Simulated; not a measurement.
FeO:

```
Fe O
1.0
    -1.60210    1.60210    2.08339
     1.60210   -1.60210    2.08339
     1.60210    1.60210   -2.08339
Fe O
1 1
Direct
  0.00000 0.00000 0.00000
  0.50000 0.50000 0.00000
```

The cell comes from a database or a generator and needn't be the stable form of this composition.

Base run:

- Program: an electronic-structure code
- Functional: PBE
- Potentials or basis: built-in PAW
- Cutoff: 420 eV (not typed: the program's choice for these potentials)
- k mesh: 12 × 12 × 12
- Occupations: fermi-dirac, width 0.05 eV
- Spin: collinear spin, ferromagnetic start
- Starting moments: [3.0, 0.0] μB

Its results: band gap on the k mesh none (metal or under the smearing width); pressure -8.7 GPa.

Problem. The run is repeated on the same cell with these changes: spin from collinear spin, ferromagnetic start to no spin polarisation. What comes out?

Solution. Band gap on the k mesh none (metal or under the smearing width); pressure -29.8 GPa.

Caveats: semilocal functionals often make such compounds metallic where correlation or magnetic order opens a gap, which also shifts bond lengths; a cell with one magnetic atom can't hold antiferromagnetic order, which such compounds often take (some runs); the pressure on the cell as given is tens of GPa (some runs).

Time and hardware: of two timed runs behind this (PBE single point; inputs of 2 atoms), the shorter took 1.2 s of wall time and the longer 4.5 s, on 2 threads of Arm Neoverse V2. Launch command: `dft run input.yaml --threads 2 --pin off --max-ram 5632MiB --backend cpu --events-out ev --progress --plain --runs-dir out`. The hosts were shared, and the program was a development build.
